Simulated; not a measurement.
**H interstitial in InGaAs₂**

Level of theory: DFT PBE, scalar-relativistic, plane waves, PAW. Run with 420 eV cutoff, 3×3×3 k-mesh, Gaussian smearing of 0.10 eV, no spin polarisation.

Host crystal, relaxed:

```yaml
crystal:
  lattice:
    - [4.20908, 0.00000, 0.00000]
    - [0.00000, 4.20908, 0.00000]
    - [0.00000, 0.00000, 5.99974]
  atoms:
    - { symbol: In, position: [0.00000, 0.00000, 0.50000] }
    - { symbol: Ga, position: [0.50000, 0.50000, 0.00000] }
    - { symbol: As, position: [0.50000, 0.00000, 0.76927] }
    - { symbol: As, position: [0.00000, 0.50000, 0.23073] }
```

Supercell of 32 atoms, rows in host cell vectors: 0 -2 1; -2 0 -1; 2 0 -1. Atoms relax at the host's cell, keeping the symmetry that the supercell leaves at the site. The cell is small, so energies carry finite-size errors of tenths of an eV. The host is a metal. Atoms are taken from and returned to the elements' standard states.

A cell with an odd number of electrons and no spin polarisation is a metal by construction and may be lower with spin.

Defect: H interstitial at (0.500, 0.500, 0.500) of the host cell.

Question: What is the formation energy of the neutral defect?

Answer: 2.20 eV.

Question: Does the neutral defect carry a moment, and how do its surroundings relax?

Answer: The neutral run had no spin polarisation, so a moment wasn't tested. The nearest neighbours before are 4 As at 2.65 Å, 4 In at 2.98 Å, 2 Ga at 3.00 Å; after relaxation the atoms near the site are 4 As at 2.64 Å, 4 In at 2.97 Å, 2 Ga at 3.01 Å; the largest move is 0.02 Å.

Time and hardware: 6 of the runs behind this needed 4.1 s to 4.4 min of wall time each (median 29 s), on 1 to 4 threads of Arm Neoverse V2 or Intel Xeon Platinum 8259CL (Skylake/Cascade Lake), where recorded. For example: PBE single point (32 atoms), 57 s on 4 threads; PBE relaxation (33 atoms), 4.4 min on 4 threads. The times give a sense of scale, and aren't a controlled comparison. Some machines were shared with other jobs. The program was a development build.
